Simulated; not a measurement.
Input of a run:

File input.yaml:

```yaml
crystal:
  lattice:
    - [4.59, 0.0, 0.0]
    - [-2.295, 3.9750566034, 0.0]
    - [0.0, 0.0, 7.52]
  atoms:
    - { symbol: I, position: [0.3333333333, 0.6666666667, 0.5] }
    - { symbol: I, position: [0.6666666667, 0.3333333333, 0.0] }
    - { symbol: Ag, position: [0.3333333333, 0.6666666667, 0.13] }
    - { symbol: Ag, position: [0.6666666667, 0.3333333333, 0.63] }
kpoints:
  mp_grid: { grid: [7, 7, 4] }
  band_path:
    path:
      - [0.0, 0.0, 0.0]
      - [0.5, 0.0, 0.0]
      - [0.3333333333, 0.3333333333, 0.0]
      - [0.0, 0.0, 0.0]
      - [0.0, 0.0, 0.5]
      - [0.5, 0.0, 0.5]
      - [0.3333333333, 0.3333333333, 0.5]
      - [0.0, 0.0, 0.5]
    npoints: 6
scf:
  occupations: { method: fermi_dirac, width: 0.05 }
hamiltonian:
  xc: pbe
  pseudopotentials: { kind: all_electron, lapw: { basis_error: 0.002 } }
output:
  forces: true
  stress: true
  eigenvalues: true
```

Potentials or basis: all-electron LAPW, scalar-relativistic.

The run is started by

```bash
$ dft run input.yaml --threads 2 --pin off --max-ram 6144MiB --backend cpu --events-out ev --progress --plain --runs-dir out
```

Question: Predict the largest force.

Answer: 0.082 eV/Å.

Question: Estimate the band gap on the k mesh.

Answer: 1.38 eV, direct.

Question: Estimate the band gap along the path.

Answer: 1.38 eV, direct.

Stress tensor (GPa, compression positive):
```
1.63 0.00 0.00
0.00 1.63 0.00
0.00 0.00 2.25
```

Caveat: spin-orbit coupling is left out, which moves the levels of the heavy elements. PBE gaps usually lie below the measured ones, often by a third to a half.

Timing: a run of the PBE band structure behind this (4 atoms in its input) took 48 s (wall time) on 2 threads of Arm Neoverse V2, with a peak memory of 0.47 GiB. The host was shared with other jobs. The program was a development build.
